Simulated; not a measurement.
N2 on a (111) slab of Ge (Fd-3m (No. 227)), 4 planes, outer planes Ge (top) and Ge (bottom), 1 a cell of 56.3 Å², relaxed and still whole (its atoms last):

```
CELL_PARAMETERS angstrom
8.06015 0.00000 0.00000
-4.03007 6.98029 0.00000
0.00000 0.00000 22.11318
ATOMIC_POSITIONS crystal
Ge 0.66667 0.33333 0.36178
Ge 0.66667 0.83333 0.36178
Ge 0.16667 0.33333 0.36178
Ge 0.16667 0.83333 0.36178
Ge 0.50000 0.50000 0.39898
Ge 0.50000 0.00000 0.39898
Ge 0.00000 0.50000 0.39898
Ge 0.00000 0.00000 0.39898
Ge 0.99393 0.49756 0.51644
Ge 0.99394 0.99694 0.51653
Ge 0.49423 0.49749 0.51649
Ge 0.49375 0.99697 0.51638
Ge 0.82737 0.66388 0.55215
Ge 0.82723 0.16395 0.55134
Ge 0.32734 0.66395 0.55180
Ge 0.32763 0.16399 0.55163
N 0.11772 0.35855 0.69038
N 0.20137 0.28617 0.69812
```

All numbers below come from DFT PBE+D3(BJ), scalar-relativistic, plane waves, PAW. Cutoff 420 eV; k points 3×3×1 on the computed 18-atom cell (Γ-centred); Gaussian smearing, width 0.10 eV; no spin polarisation. The cell repeats along c with a dipole correction in the vacuum.

It binds with 0.11 eV a molecule against the clean slab and the free molecule (no zero-point or thermal terms); its shortest contact is N–Ge 3.67 Å. Take first-order desorption with no barrier to adsorption, no reaction on the face and an assumed prefactor of 10^13 s⁻¹.

Q: How long does a molecule stay at 300 K?

A: τ = ν⁻¹·exp(E/k_BT) with k_BT = 0.0259 eV: E/k_BT = 4.3, so τ ≈ 7×10^-12 s. At about one hit a site a second (10⁻⁶ mbar) the coverage is near τ × 1 s⁻¹, so a layer needs more than atmospheric pressure.

Q: Where does its peak lie in a desorption experiment heated at 2 K/s?

A: The peak obeys E/(k_B·T_p²) = (ν/β)·exp(−E/k_BT_p). Solving gives T_p ≈ 43 K (E/k_BT_p = 29.6). An error of 0.1 eV in E moves it by about 39 K, and larger molecules have larger prefactors, which lowers it.

Q: Is this physisorption or chemisorption?

A: The tightest contact, N–Ge 3.67 Å, is 1.92 times the sum of covalent radii, and deformation and lateral interaction add up to 0.00 eV; under 0.01 e cross the plane between them. This is physisorption.

The clean reference is an ideal cut relaxed in this small cell. Real faces with dangling bonds reconstruct or are passivated, and a lower clean face would weaken the binding, shorten τ and lower T_p.

Wall times, where recorded: PBE+D3(BJ) cell relaxation (2 atoms), 4.9 s on 4 threads; PBE+D3(BJ) single point (3 runs, 2 to 18 atoms), 1.9 to 12 s each on 4 threads; PBE+D3(BJ) relaxation (5 runs, 2 to 18 atoms), 28 s to 7.5 min each on 1 to 4 threads. They ran on various Arm Neoverse and Intel Xeon processors (where recorded). Launch command of the longest: `dft run input.yaml --threads 4 --pin off --max-ram 10240MiB --backend cpu --events-out ev --progress --plain --runs-dir out`. This isn't a like-for-like benchmark. Some hosts were shared, so the times are rough. The program was a development build.
